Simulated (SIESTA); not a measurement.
Runs of SIESTA 5.4.2 on PbO (Litharge). It takes space group P4/nmm (No. 129, tetragonal). The conventional cell has a = 3.990 Å, b = 3.990 Å, c = 5.010 Å, α = 90.00°, β = 90.00°, γ = 90.00°. Around Pb (site symmetry 4mm) lie 4 O at 2.33 Å. O (site symmetry -4m2) is surrounded by 4 Pb at 2.33 Å. 

```tsv
task	level	potentials or basis	cell	k mesh	optimiser	force tolerance	gap on the mesh (eV)	pressure (GPa)	largest force (eV/Å)
relaxation of cell and atoms	PBEsol	PseudoDojo 0.4 standard (PBEsol files), DZP (energy shift 0.003 Ry; two zetas on semicore shells)	relaxed	5 × 5 × 4	Broyden	0.01 eV/Å	(b)	0.0	-
band structure	PBE	PseudoDojo 0.4 standard (PBE files), DZP (energy shift 0.003 Ry; two zetas on semicore shells)	cell strained along z	7 × 7 × 6	-	-	1.34	(a)	0.07
relaxation of cell and atoms	PBEsol	PseudoDojo 0.4 standard (PBEsol files), DZP (energy shift 0.003 Ry; two zetas on semicore shells)	relaxed to 10 GPa	5 × 5 × 4	Broyden	0.01 eV/Å	1.01	10.0	-
relaxation of cell and atoms	PBEsol	PseudoDojo 0.4 standard (PBEsol files), DZP (energy shift 0.003 Ry; two zetas on semicore shells)	relaxed to 20 GPa	5 × 5 × 4	Broyden	0.01 eV/Å	0.74	20.0	-
relaxation of cell and atoms	PBEsol	PseudoDojo 0.4 standard (PBEsol files), DZP (energy shift 0.003 Ry; two zetas on semicore shells)	relaxed to 5 GPa	5 × 5 × 4	Broyden	0.01 eV/Å	1.38	5.0	0.01
```

Alike in all rows: no spin polarisation; smearing fermi-dirac 0.05 eV; grid cutoff 800 Ry; energy shift 0.003 Ry.

Fill in the values left out.

(a) 4.0; (b) 1.68.

Caveats: spin-orbit coupling is left out, which as a rule narrows the gap of such compounds by several tenths of an eV; the basis of atomic orbitals isn't converged, which shifts pressures, moduli and gaps; an odd mesh through Γ misses points on the zone boundary, where band edges often lie (some runs); the mesh misses the band edges, which the band path finds closer together (some runs).

A k mesh can miss the band edges, and the runs leave out spin-orbit coupling on Pb.

Wall-clock times with 4 atoms in the input: PBE band structure, 76 s on one thread of Intel Xeon 6975P-C (Granite Rapids); PBEsol cell relaxation (4 runs), 3.4 to 16 min each on one thread of AMD EPYC 9R45 (Zen 5). Launch command of the longest: `siesta < PbO.fdf > PbO.out 2>&1`. This isn't a like-for-like benchmark. The hosts were shared with other jobs.
